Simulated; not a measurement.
The calculation used DFT PBE, scalar-relativistic, plane waves, PAW. All cells share a 420 eV cutoff and Γ-centred k meshes spaced at most about 0.3 Å⁻¹ (about 0.25 or finer for metals, 2π included). Spin is collinear in cells that carry moments; the others ran without spin or lost their moments.

These are static total energies at zero pressure.

Two forms of Te3Mo2S were relaxed alike.

A. (opposed, unequal moments (Mo +2.6, Mo -2.2 μB) on the magnetic atoms; signs in the order of the file 0 0 0 + 0 −)

```xyz
6
Lattice="3.7343 0.0000 0.0000 0.0000 3.7343 0.0000 0.0000 0.0000 11.9863" Properties=species:S:1:pos:R:3 pbc="T T T"
Te    1.8671    1.8671    9.2155
Te    1.8671    1.8671    2.7708
Te    1.8671    1.8671    5.9931
Mo    0.0000    0.0000    0.0000
S     1.8671    1.8671    0.0000
Mo    0.0000    0.0000    5.9931
```

B. (no moments)

```xyz
6
Lattice="5.0557 0.0000 0.0000 -2.5278 4.3784 0.0000 0.0000 0.0000 5.6840" Properties=species:S:1:pos:R:3 pbc="T T T"
Te    0.0000    2.9189    2.8420
Te    2.5278    1.4595    2.8420
Te    0.0000    0.0000    0.0000
Mo    0.0000    2.9189    0.0000
Mo    2.5278    1.4595    0.0000
S     0.0000    0.0000    2.8420
```

**Question.** Which is lower in energy, and by how much?

**Answer.** B is lower, by 0.38 eV/atom. A has space group P4/mmm (No. 123), 27.9 Å³/atom and no gap on its mesh; B has space group P6/mmm (No. 191), 21.0 Å³/atom and no gap. Counting S or Te atoms around Mo (for each partner element, those within 1.25 times its shortest distance or 1.15 times the sum of covalent radii, where it is the nearest in units of that sum or under 1.3), A has Mo 4 and B has Mo 5. B holds Te–Te nets (shortest 2.92 Å); in A the shortest Te–Te distance is 3.22 Å, near bonding range too. Their magnetic states differ too. The denser one is the lower, and pressure would at first widen the difference. Even the lower one lies +0.58 eV/atom against the reference forms of the elements (uncorrected), so neither is stable at this level. Both come from invented guesses. The lowest form computed isn't among them: it has space group P3m1 (No. 156), 34.2 Å³/atom, is reached from a Materials Project cell and lies 0.94 eV/atom below the best shown.

Spin–orbit coupling, which can matter for Te, is left out. Another magnetic order may lie lower. Cells relaxed within their symmetry can be saddle points. Some structure types and database cells were kept out of the candidates from the start, so a known form may be missing.
